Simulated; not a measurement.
**BeTe (F-43m), a sublattice moved along a line**

Method: DFT PBE, scalar-relativistic, plane waves, PAW. Cutoff 420 eV, Γ-centred 8×8×8 k-points, Gaussian smearing of 0.05 eV. Spin–orbit coupling is left out, which matters for the heavy elements here. No spin polarisation. Energies are free energies at this smearing, counted from the undisturbed cell; pressure is positive in compression.

Zero of the scan (as given, not relaxed at this level; it stands at 4.3 GPa):

```xyz
2
Lattice="0.0000 2.7700 2.7700 2.7700 0.0000 2.7700 2.7700 2.7700 0.0000" Properties=species:S:1:pos:R:3 pbc="T T T"
Be    0.0000    0.0000    0.0000
Te    4.1550    4.1550    4.1550
```

Every Te atom is moved by x along the Cartesian unit vector (0.707, 0.707, 0.000); the cell and all other atoms stay fixed.

| x (Å) | ΔE (meV/cell) |
| --- | --- |
| -0.3000 | 349.0 |
| -0.1500 | 86.2 |
| 0.0000 | 0.0 |
| 0.0375 | 5.4 |
| 0.0750 | 21.5 |
| 0.1125 | 48.4 |
| 0.1875 | 135.0 |
| 0.2250 | 194.9 |
| 0.2625 | 266.2 |

Task: Predict the gap on the mesh (eV) at each point.

Result:
| x (Å) | gap on the mesh (eV) |
| --- | --- |
| -0.3000 | 1.00 |
| -0.1500 | 1.39 |
| 0.0000 | 1.86 |
| 0.0375 | 1.74 |
| 0.0750 | 1.62 |
| 0.1125 | 1.50 |
| 0.1875 | 1.28 |
| 0.2250 | 1.18 |
| 0.2625 | 1.09 |

Run times: 9 of the runs behind this (PBE single point; inputs of 2 atoms) took 1.9 to 9 s of wall time each (median 8.3 s), on one thread (processor not recorded). The program was a development build.
